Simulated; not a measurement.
Bands of ScF3

```
Sc F
1.0
     2.83342    1.63587    2.33926
    -2.83342    1.63587    2.33926
     0.00000   -3.27175    2.33926
Sc F
1 3
Direct
  0.00000 0.00000 0.00000
  0.50000 0.27500 0.72500
  0.72500 0.50000 0.27500
  0.27500 0.72500 0.50000
```

Atom numbers follow the list: Sc1, F2, F3, F4.

Conventional cell: a = 5.667 Å, b = 5.667 Å, c = 7.018 Å, α = 90.00°, β = 90.00°, γ = 120.00°. Around Sc (atom 1) lie 6 F at 2.54 Å. F (atom 2) has 2 F at 2.21 Å as nearest neighbours.

The cell is a database entry far from equilibrium at this level of theory, probably a faulty or high-pressure entry; it serves as a test geometry alone. It is an old determination, and later ones may differ.

The calculation used an electronic-structure code, DFT, PBEsol, all-electron LAPW, scalar-relativistic.

Sampling and basis: a Γ-centred 8×8×8 k mesh, Fermi–Dirac smearing of 0.01 eV, basis error target 0.5 meV/atom, no spin polarisation.

Points in fractions of the reciprocal vectors of this cell: Γ (0, 0, 0), T (0.5, 0.5, 0.5), H2 (0.507, 0.493, 0.5), H0 (0.5, -0.493, 0.493), L (0.5, 0, 0), S0 (0.496, -0.496, 0), S2 (0.504, 0, 0.496), F (0.5, 0, 0.5). The path runs Γ–T–H2–H0–L–Γ–S0–S2–F. Energies are in eV from the top of the valence band; (×n) counts levels within 4 meV of each other, which need not be degenerate by symmetry.

(1) Is there a gap, and where are the band edges?

(2) List the levels between -8 and 2 eV at the symmetry points.

Results:

(1) 1.88 eV, indirect from the line Γ–T (0.5, 0.5, 0.5) to the line Γ–S0 (0.496, -0.496, 0).

(2) 
Γ: -3.31, -2.73 (×2), -2.13 (×2), -1.50, -0.50 (×2), -0.25
T: -3.31, -3.19, -2.90 (×2), -1.30, -0.92 (×2), -0.44 (×2)
H2: -3.31, -3.19, -2.90 (×2), -1.30, -0.92 (×2), -0.44 (×2)
H0: -3.31, -3.19, -2.90 (×2), -1.30, -0.92 (×2), -0.44 (×2)
L: -3.28, -2.71, -2.59, -2.43, -2.02, -1.16, -1.14, -0.48, -0.45, 1.90, 1.97
S0: -3.57, -2.86, -2.77, -2.64, -1.77, -0.93, -0.82, -0.55, -0.10, 1.98
S2: -3.57, -2.86, -2.77, -2.64, -1.77, -0.93, -0.82, -0.55, -0.10, 1.98
F: -3.57, -2.86, -2.77, -2.64, -1.77, -0.93, -0.82, -0.55, -0.10, 1.98

Timing: the run behind this (4 atoms in its input) took 96 s (wall time) on one thread of Arm Neoverse V1, with a peak memory of 0.43 GiB. The command was `dft run input.yaml --threads 1 --pin off --max-ram 4096MiB --backend cpu --events-out ev --progress --plain --runs-dir out`. The host was shared, so the time is rough. The program was a development build.
